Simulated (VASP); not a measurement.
The system is Al3Ni2.

```xyz
5
Lattice="3.9942 0.0000 0.0000 -1.9971 3.4591 0.0000 0.0000 0.0000 4.8809" Properties=species:S:1:pos:R:3 pbc="T T T"
Al    0.0000    0.0000    0.0000
Al    0.0000    2.3061    3.1632
Al    1.9971    1.1530    1.7177
Ni    0.0000    2.3061    0.7154
Ni    1.9971    1.1530    4.1655
```

The cell comes from a database or a generator and needn't be the stable form of this composition.

* Program: VASP 6.6.1
* Task: relaxation of cell and atoms
* Functional: PBE
* Potentials or basis: VASP PAW PBE potentials, release 64 (Al, Ni)
* Cutoff: 600 eV
* k mesh: 6 × 6 × 4
* Occupations: gaussian, width 0.1 eV
* Spin: no spin polarisation

At the start: pressure 4.2 GPa; volume 13.49 Å³/atom.

Task: How do energy, volume and symmetry change on relaxing?

Result: Over 5 steps the energy falls by 6.7 meV/atom and the volume is 13.89 Å³/atom (+3.0 %); space group P-3m1 (No. 164, to 0.05 Å).

Step by step:
| step | energy change (eV) | largest force (eV/Å) | pressure (GPa) | volume (Å³) |
| --- | --- | --- | --- | --- |
| 1 | 0.0000 | 0.0898 | 4.17 | 67.44 |
| 2 | -0.0214 | 0.0518 | -2.57 | 70.91 |
| 3 | -0.0317 | 0.0053 | -0.34 | 69.62 |
| 4 | -0.0317 | 0.0038 | -0.18 | 69.57 |
| 5 | -0.0334 | 0.0113 | 0.28 | 69.47 |

Final structure:
```cif
data_structure
_symmetry_space_group_name_H-M 'P 1'
_symmetry_Int_Tables_number 1
_cell_length_a 4.0532
_cell_length_b 4.0532
_cell_length_c 4.8825
_cell_angle_alpha 90.000
_cell_angle_beta 90.000
_cell_angle_gamma 120.000
_cell_volume 69.47
loop_
_atom_site_label
_atom_site_type_symbol
_atom_site_fract_x
_atom_site_fract_y
_atom_site_fract_z
_atom_site_occupancy
Al1 Al 0.00000 0.00000 0.00000 1
Al2 Al 0.33333 0.66667 0.64762 1
Al3 Al 0.66667 0.33333 0.35238 1
Ni1 Ni 0.33333 0.66667 0.14712 1
Ni2 Ni 0.66667 0.33333 0.85288 1
```

Run time: the PBE cell relaxation behind this (5 atoms in its input) took 69 s of wall time on one MPI rank of Intel Xeon Platinum 8488C (Sapphire Rapids). The command was `mpirun -np 1 vasp_std > vasp.out`. The host was shared with other jobs.
